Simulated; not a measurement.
Crystal: AgI (Iodargyrite).

```xyz
4
Lattice="4.5900 0.0000 0.0000 -2.2950 3.9751 0.0000 0.0000 0.0000 7.5200" Properties=species:S:1:pos:R:3 pbc="T T T"
I     0.0000    2.6500    3.7600
I     2.2950    1.3250    0.0000
Ag    0.0000    2.6500    0.9776
Ag    2.2950    1.3250    4.7376
```

Base run:

```yaml
Program: an electronic-structure code
Functional: LDA
Potentials_or_basis: all-electron LAPW, scalar-relativistic
Cutoff: 236 eV (chosen from the basis error)
Basis_error_allowed: 0.002 eV/atom
k_mesh: 7 × 7 × 4
Occupations: fermi-dirac, width 0.05 eV
Spin: no spin polarisation
```

Its results: band gap on the k mesh 1.09 eV, direct; pressure -2.4 GPa; largest force 0.077 eV/Å.

Problem. After a change of settings the same cell gave: band gap on the k mesh 1.88 eV, direct; pressure 1.2 GPa; largest force 0.081 eV/Å. Which change was it?
A. functional from LDA to PBEsol
B. functional from LDA to r2SCAN
C. functional from LDA to PBE

Solution. B.

r2SCAN gives the wider gap, since meta-GGAs in the generalised Kohn-Sham scheme recover part of the derivative discontinuity.

Caveats: spin-orbit coupling is left out, which moves the levels of the heavy elements.

Wall time of the runs with 4 atoms in the input: LDA band structure, 46 s; PBEsol band structure, 48 s; PBE band structure, 48 s; r2SCAN band structure, 49 s. They ran on 2 threads of Arm Neoverse V2. Each time covers all that its run computed. The hosts were shared, and the program was a development build.
